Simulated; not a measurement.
Theory: DFT PBE, scalar-relativistic, plane waves, PAW.

Plane waves to 420 eV, a k mesh through Γ of 12×12×12 on the computed 4-atom cell and Gaussian smearing (0.01 eV); collinear spin from starting moments 4.58 0 0 0 μB.

Structure with the computed forces (eV/Å) in the last three columns:

```xyz
4
Lattice="1.6791 0.9695 4.7823 -1.6791 0.9695 4.7823 0.0000 -1.9389 4.7823" Properties=species:S:1:pos:R:3:forces:R:3 pbc="T T T" pressure_GPa=2.43
Mn    0.0000    0.0000    0.0000    0.0000    0.0000    0.0000
C     0.0000    0.0000    7.1734    0.0000    0.0000    0.0000
N     0.0000    0.0000    8.3999    0.0000    0.0000    0.8800
N     0.0000    0.0000    5.9469    0.0000    0.0000   -0.8800
```

Stress tensor (GPa, compression positive):

```
0.13 0.00 0.00
0.00 0.13 0.00
0.00 0.00 7.05
```

The cell holds one magnetic atom, so it can only be ferromagnetic; an antiferromagnetic order may lie lower.

Cost: 1 run of about 0.27 core-minutes, on Intel Xeon 6975P-C (Granite Rapids) (shared hosts).